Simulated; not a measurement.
## Run times of several calculations on MgO with Gd replacing Mg

MgO with Gd replacing Mg, cell charge +1. Cell: 54 atoms, space group Fm-3m, a = 8.946 Å, b = 8.946 Å, c = 8.946 Å, α = 60.00°, β = 60.00°, γ = 60.00°.

All runs are DFT with the program on 4 threads of Intel Xeon 6975P-C (Granite Rapids) (x86_64; 32 cores open to the job, memory cap 8.0 GiB, no GPU), a shared host.

(1) Rank the runs by wall time, shortest first.
A. single point, PBE, collinear spin, 420 eV, 3×3×3 k-points, smearing 0.01 eV
B. relaxation of the ions, PBE, collinear spin, 420 eV, 3×3×3 k-points, smearing 0.01 eV
C. single point at relaxed positions, r2SCAN, collinear spin, 500 eV, 3×3×3 k-points, smearing 0.01 eV

## Answers

(1) A (31 s, 3.1 GiB), C (50 s, 4.9 GiB), B (72 s, 3.4 GiB).
